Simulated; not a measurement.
**Calculated with an electronic-structure code: Na$_{2}$CuP, settings compared**

input.yaml:

```yaml
crystal:
  lattice:
    - [4.296936, 3.459356, 0.0]
    - [4.296936, -3.459356, 0.0]
    - [0.0, 0.0, -5.253463]
  atoms:
    - { symbol: Cu, position: [0.5, 0.5, 0.0] }
    - { symbol: Cu, position: [0.5, 0.5, 0.5] }
    - { symbol: P, position: [0.2405, 0.7595, 0.75] }
    - { symbol: P, position: [0.7595, 0.2405, 0.25] }
    - { symbol: Na, position: [0.6861, 0.9685, 0.75] }
    - { symbol: Na, position: [0.3139, 0.0315, 0.25] }
    - { symbol: Na, position: [0.9685, 0.6861, 0.25] }
    - { symbol: Na, position: [0.0315, 0.3139, 0.75] }
  symmetry: { tolerance: 0.0003 }
kpoints:
  mp_grid: { grid: [4, 4, 4], shift: [0, 0, 0] }
magnetization:
  spin_polarized: false
scf:
  occupations: { method: fermi_dirac }
hamiltonian:
  pseudopotentials: { kind: paw }
  xc: pbe
basis:
  ecutwfc: 420
output:
  forces: true
  stress: true
  eigenvalues: true
```

Run with:

```bash
dft run input.yaml --threads 1 --pin off --max-ram 2560MiB --backend cpu --events-out ev --progress --plain --runs-dir out
```

Origin of the cell: a database entry, scaled a little.

The smearing width isn't typed, so it takes its default of 0.1 eV.

Output of this run (shortened):

```
Pseudopotentials: kind: paw
Pseudopotential: Cu, paw, valence charge 19, recommended cutoff 420 eV (normal), Cu.paw
Pseudopotential: P, paw, valence charge 5, recommended cutoff 420 eV (normal), P.paw
Pseudopotential: Na, paw, valence charge 9, recommended cutoff 420 eV (normal), Na.paw
Functional definition: PBE
  exchange = pbe_x(kappa = kappa, mu = beta*pi^2/3)
  correlation = pbe_c(beta = beta)
Crystal: 8 atoms, lattice volume = 156.182 Å³
Basis set: ecut = 420 eV, 3049 PW (Γ), exchange–correlation on 80×80×72 points (8 copies of the dense FFT grid, shifted against one another)
Bands: 51, of which v1, the nominal top of the filled ones, is band 42 counted from 1 (41 counted from 0)
Symmetry: 8 space group operations
Space group: Cmcm (ITA 63), of the structure as read, at distance tolerance 1.6e-3 Å
[… 7 lines left out …]
Initial density: superposition of atomic densities (neutral atoms: chi_scale 0, normalization atom), corrected by the library's trained network
Functional: x = pbe(κ = 0.804, μ = 0.219515), c = pbe(β = 0.066725)
SCF iter   1: F=—  HF=-20710.432237 eV  Δρ=2.04e-3  dr2=6.26e-3  defer=4
SCF iter   2: F=—  HF=-20710.430396 eV  Δρ=7.80e-4  dr2=1.54e-3  defer=6
SCF iter   3: F=—  HF=-20710.430131 eV  Δρ=4.96e-4  dr2=5.25e-4  defer=1
SCF iter   4: F=—  HF=-20710.430055 eV  Δρ=1.32e-4  dr2=4.60e-5  defer=1
SCF iter   5: F=—  HF=-20710.430063 eV  Δρ=5.03e-5  dr2=6.38e-6  defer=1
SCF iter   6: F=—  HF=-20710.430063 eV  Δρ=1.18e-5  dr2=3.48e-7  defer=1
SCF iter   7: F=-20710.430063 eV  HF=-20710.430063 eV  Δρ=4.51e-6  dr2=2.95e-8
SCF 1 converged in 7 iterations: F = -20710.430063 eV  dr2 = 2.95e-8
SCF converged after 7 iterations
Free energy (F): -20710.430063 eV
Harris-Foulkes:  -20710.430063 eV  (|F-HF|=1.70e-8)
Internal energy: -20710.426653 eV  (E = F + TS)
E sigma→0 (E₀):  -20710.428358 eV
Entropy (-TS):   -0.003410 eV (-0.426 meV/atom)
Fermi energy:    6.324049 eV
--- Per-component energies (eV) ---
  E_band       = -1885.626434
  E_kinetic    = 1225.220241
  E_local      = -17522.452066  (includes V_loc(G=0)·N_el)
  E_nonlocal   = 1309.532069
  E_hartree    = 7368.534573
  E_xc         = -458.901393
  E_vxc        = -554.068881  (∫ρ·V_xc dr)
  E_paw        = -5518.551990  (= ΣΔE_a)
  E_vpaw       = -1080.913593  (= ΣTr[D̂ρ^β])
  E_aug_tail   = 0.000446  (compensation charges beyond the density's cutoff)
  E_ewald      = -7113.808533
  E_smearing   = -0.003410  (= −TS)
  Σ components = -20710.430063   (vs F -20710.430063, Δ=0.00e0)
--- Forces (eV/Å), atoms counted from 1 ---
  atom   1  Cu    -0.000000    -0.000000    -0.000000
  atom   2  Cu    -0.000000     0.000000     0.000000
  atom   3  P     -0.000000    -0.202229    -0.000000
  atom   4  P      0.000000     0.202229     0.000000
  atom   5  Na    -0.035554    -0.014681     0.000000
  atom   6  Na     0.035554     0.014681    -0.000000
  atom   7  Na    -0.035554     0.014681     0.000000
  atom   8  Na     0.035554    -0.014681    -0.000000
  max |Σ_I F_I| component: 6.94e-18 eV/Å
--- Stress (GPa, compression-positive) ---
        1.165340      -0.000000      -0.000000
       -0.000000       1.088479      -0.000000
       -0.000000      -0.000000       0.968762
  P = ⅓ Tr σ = 1.0742 GPa (10.742 kbar)
```

The same input was run again with these changes:

1. `scf.occupations.width` default → 0.005; `scf.mixing.preconditioner` default → resta
2. `basis.ecutrho_ratio` default → 6
3. `scf.algorithm` default → density_mixing
4. `scf.lower_state_search` default → "off"; `kpoints.mp_grid.grid` [4, 4, 4] → [3, 3, 3]

| run | end | SCF iterations | P (GPa) | max force component (eV/Å) | gap on mesh (eV) | moment (μB) | ΔE(σ→0) (meV/atom) |
| --- | --- | --- | --- | --- | --- | --- | --- |
| base | converged | 7 | 1.07 | 0.202 | 0.59 | – | 0 |
| 1 | converged | 7 | 1.08 | 0.202 | 0.59 | – | -0.13 |
| 2 | converged | 7 | 1.07 | 0.202 | 0.59 | – | 0.00 |
| 3 | converged | 7 | 1.07 | 0.202 | 0.59 | – | 0.00 |
| 4 | converged | 7 | 1.16 | 0.182 | 0.77 | – | 5.59 |

Energies are compared only where functional, datasets, charge and starting cell are the same.

Not properties of the system: run 4 (too coarse or loose: `kpoints.mp_grid.grid` = [3, 3, 3]).

Time of the base run: 4.4 s on 1 thread of Intel(R) Xeon(R) 6975P-C (Granite Rapids), on a shared host, peak memory 0.51 GiB, from the program's own first density.
